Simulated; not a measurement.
Crystal: SiO2.

```xyz
6
Lattice="-2.4773 2.4773 3.6557 2.4773 -2.4773 3.6557 2.4773 2.4773 -3.6557" Properties=species:S:1:pos:R:3 pbc="T T T"
Si    0.0000    2.4773    1.8278
Si    0.0000    0.0000    0.0000
O    -0.4795    3.7159    0.9139
O    -1.2386    1.9978    2.7418
O     1.2386    2.9568    2.7418
O     0.4795    1.2386    0.9139
```

The cell comes from a database or a generator and needn't be the stable form of this composition.

Program: an electronic-structure code. Alike in all runs: potentials or basis built-in PAW; no spin polarisation; cell as given; smearing fermi-dirac 0.05 eV. Hardware: 2 threads of Arm Neoverse V1 (shared host).

Order these runs on this cell by their wall time, lowest first.
A. task band structure; level LDA; k mesh 8 × 8 × 8; cutoff (eV) 420; points for each segment of the path 14; mesh quality not flagged
B. task single point; level PBE; k mesh 8 × 8 × 8; cutoff (eV) 250; mesh quality not flagged
C. task single point; level PBE; k mesh 3 × 3 × 3; cutoff (eV) 420; mesh quality coarse

C (0.86 s), B (4.8 s), A (28 s).

Caveats: some runs use coarse meshes; the cutoff lies under the one recommended for these potentials (some runs).
